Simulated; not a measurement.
ThMg2, space group Fd-3m, a single point from an input typed as a dict

With the Python package of the program (0.2.0).

Notebook, run cell by cell (the value of a cell's last expression is shown):

In [1]:
```python
import json

import dft as az
import numpy as np
```

In [2]:
```python
inputs = {
    "crystal": {
        "lattice": [[0.0, 4.285, 4.285], [4.285, 0.0, 4.285], [4.285, 4.285, 0.0]],
        "atoms": [
            {"symbol": "Mg", "position": [0.625, 0.625, 0.625]},
            {"symbol": "Mg", "position": [0.125, 0.625, 0.625]},
            {"symbol": "Mg", "position": [0.625, 0.625, 0.125]},
            {"symbol": "Mg", "position": [0.625, 0.125, 0.625]},
            {"symbol": "Th", "position": [0.0, 0.0, 0.0]},
            {"symbol": "Th", "position": [0.25, 0.25, 0.25]},
        ],
    },
    "kpoints": {"mp_grid": {"grid": [5, 5, 5]}},
    "hamiltonian": {"xc": "pbesol"},
    "scf": {"occupations": {"method": "fermi_dirac", "width": 0.1}},
    "output": {"forces": True, "stress": True, "eigenvalues": True},
}

result = az.Session.from_dict(inputs).plan(threads=1).execute()
report = result.report
```
```text
DeckWarning: basis.ecutwfc = 420 eV, auto-derived from the records' recommended cutoffs: set by Mg (normal level)
```

In [3]:
```python
type(result).__name__, type(report).__name__
```
Out [3]:
```text
('RunOutcome', 'dict')
```

In [4]:
```python
result.unlabelled_reasons
```
Out [4]:
```text
[]
```

In [5]:
```python
report["n_electrons"]
```
Out [5]:
```text
64.0
```

In [6]:
```python
energy = report["free_energy_ev"]
print("ThMg2: {:.6f} eV = {:.6f} Ry = {:.6f} Ha".format(energy, energy / 13.605693, energy / 27.211386))
print("Fermi level {:.4f} eV, {} k-points, {} symmetry operations".format(report["fermi_energy_ev"], report["n_kpoints"], report["n_symmetry_ops"]))
```
```text
ThMg2: -33760.295239 eV = -2481.335955 Ry = -1240.667978 Ha
Fermi level 9.5145 eV, 10 k-points, 48 symmetry operations
```

In [7]:
```python
fermi = report["fermi_energy_ev"]
print("levels less the Fermi level (eV) at the first k-points")
for k, levels in list(zip(report["kpoints_frac"], report["eigenvalues_ev"]))[:4]:
    print("k = ({:.3f}, {:.3f}, {:.3f})".format(*k))
    print("   ", " ".join(f"{e - fermi:.3f}" for e in levels))
```
```text
levels less the Fermi level (eV) at the first k-points
k = (0.000, 0.000, 0.000)
    -74.973 -74.969 -74.969 -74.969 -41.973 -41.935 -41.935 -41.935 -41.906 -41.906 -41.899 -41.899 -41.899 -41.889 -41.889 -41.889 -39.993 -39.901 -17.971 -17.971 -17.971 -17.519 -17.519 -17.519 -6.206 -1.491 -1.491 -1.203 -1.203 -1.203 -1.093 -0.732 -0.732 -0.732 0.461 1.378 1.378 1.378 1.407
k = (0.000, 0.000, 0.200)
    -74.972 -74.969 -74.969 -74.969 -41.970 -41.936 -41.934 -41.934 -41.905 -41.905 -41.901 -41.899 -41.899 -41.891 -41.891 -41.889 -39.986 -39.907 -17.992 -17.992 -17.975 -17.523 -17.497 -17.497 -5.866 -2.397 -1.897 -1.897 -1.467 -0.740 -0.740 -0.483 -0.483 0.152 0.978 1.173 1.173 1.308 1.393
k = (0.000, 0.000, 0.400)
    -74.972 -74.969 -74.969 -74.969 -41.964 -41.939 -41.933 -41.933 -41.904 -41.904 -41.903 -41.899 -41.899 -41.893 -41.893 -41.889 -39.972 -39.921 -18.022 -18.022 -17.984 -17.524 -17.465 -17.465 -4.977 -3.765 -2.107 -2.107 -1.503 -0.755 -0.755 -0.276 0.337 0.337 1.067 1.067 1.259 1.419 1.510
k = (0.000, 0.200, 0.200)
    -74.972 -74.969 -74.969 -74.969 -41.968 -41.938 -41.933 -41.933 -41.906 -41.904 -41.900 -41.899 -41.899 -41.891 -41.890 -41.890 -39.984 -39.910 -18.015 -18.015 -17.931 -17.570 -17.473 -17.473 -5.753 -2.820 -1.801 -1.256 -1.207 -1.207 -1.063 -0.559 -0.559 0.336 1.123 1.187 1.237 1.237 1.337
```

In [8]:
```python
# pressure is a third of the trace
sigma = report["stress_gpa"]
voigt = [sigma[0][0], sigma[1][1], sigma[2][2], sigma[1][2], sigma[0][2], sigma[0][1]]
print("stress xx yy zz yz xz xy (GPa, compression positive):", " ".join(f"{s:.3f}" for s in voigt))
print("P =", round(10 * float(np.mean(voigt[:3])), 2), "kbar")

keep = ["free_energy_ev", "energy_sigma0_ev", "fermi_energy_ev", "n_iterations", "converged", "magnetization_mub", "n_kpoints"]
with open("thmg2.json", "w") as handle:
    json.dump({key: report[key] for key in keep}, handle, indent=1)

used = report["setup"]
print("cutoffs (eV):", used["ecut_ev"], used["ecutrho_ev"], " FFT grid:", used["fft_dense"])
print("cell volume {:.3f} A^3, {} symmetry operations".format(used["cell_volume_ang3"], used["n_sym_ops"]))
```
```text
stress xx yy zz yz xz xy (GPa, compression positive): -1.715 -1.715 -1.715 0.000 0.000 -0.000
P = -17.15 kbar
cutoffs (eV): 420.0 1680.0  FFT grid: [45, 45, 45]
cell volume 157.356 A^3, 48 symmetry operations
```

`thmg2.json`, as written:
```json
{
 "free_energy_ev": -33760.29523904089,
 "energy_sigma0_ev": -33760.203938240375,
 "fermi_energy_ev": 9.514501504061085,
 "n_iterations": 6,
 "converged": true,
 "magnetization_mub": 0.0,
 "n_kpoints": 10
}
```

What to keep in mind:
- Total energies depend on the potentials; only differences at equal settings carry meaning. A total without «per atom» is that of the cell as typed.
- The computed bands are complete only to about 1.3 eV above the Fermi level.
- The mesh is modest for a metal, so energies can be off by several to tens of meV an atom and pressures by half a GPa or more; differences at equal mesh fare better.
- An absolute Fermi energy rests on an arbitrary zero of the periodic potential and has no direct meaning.
- The starting cell is as deposited in a crystallographic database; the results hold for this polymorph, which needn't be the stable one.
- Levels are Kohn-Sham eigenvalues on this mesh, without spin-orbit coupling.
- Warnings are shown shortened and without file and line.
- Hardware and time: 3.8 s on 1 thread of Arm Neoverse V2 (shared host), peak memory 0.48 GiB.

(Lines on the test bed's own set-up are left out of the output.)
